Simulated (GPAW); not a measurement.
Here is a GPAW 26.7.0 calculation.

run.py

```python
from ase.eos import EquationOfState
from ase.io import Trajectory, read
from ase.units import GPa
from gpaw import GPAW, PW

atoms = read('POSCAR')
atoms.set_initial_magnetic_moments([0.5, 0.0])

traj = Trajectory('eos.traj', 'w')
volumes, energies = [], []
for x in [0.94, 0.96, 0.98, 1.0, 1.02, 1.04, 1.06]:
    a = atoms.copy()
    a.set_cell(atoms.cell * x**(1 / 3), scale_atoms=True)
    calc = GPAW(mode=PW(600),
                xc='MGGA_X_TPSS+MGGA_C_TPSS',
                kpts={'size': (6, 6, 6), 'gamma': True},
                occupations={'name': 'fermi-dirac', 'width': 0.05},
                nbands=11,
                convergence={'density': 1e-05, 'energy': 1e-05},
                maxiter=150,
                txt=f'eos-{x:.2f}.txt')
    a.calc = calc
    energies.append(a.get_potential_energy(force_consistent=True))
    volumes.append(a.get_volume())
    p = -a.get_stress()[:3].mean() / GPa
    calc.write(f'eos-{x:.2f}.gpw')
    traj.write(a)
    print(f'{x:.2f} {volumes[-1]:10.4f} A^3 {energies[-1]:14.6f} eV {p:9.3f} GPa', flush=True)

v0, e0, B = EquationOfState(volumes, energies, eos='birchmurnaghan').fit()
print(f'V0 = {v0:.4f} A^3, E0 = {e0:.6f} eV, B0 = {B / GPa:.2f} GPa')
```

The input POSCAR:

```
AlP
1.0
    0.0000000000      2.7255000000      2.7255000000
    2.7255000000      0.0000000000      2.7255000000
    2.7255000000      2.7255000000      0.0000000000
P Al
1 1
Direct
    0.7500000000      0.7500000000      0.7500000000
    0.0000000000      0.0000000000      0.0000000000
```

Potentials or basis: GPAW PAW data sets (gpaw-data 1.2.1), pw.

Command:

```bash
$ OMP_NUM_THREADS=1 python run.py
```

(1) Estimate the equilibrium volume.

(2) Predict the bulk modulus.

Results:

(1) 20.81 Å³/atom (rough: see the caveat).

(2) 85 GPa (rough).

Caveat: the PAW data sets were made with another functional, which shifts forces and pressure a little.

The TPSS equation of state behind this (2 atoms in its input) took 4 min on one thread of AMD EPYC 9R45 (Zen 5). The host was shared with other jobs, which can slow a run.
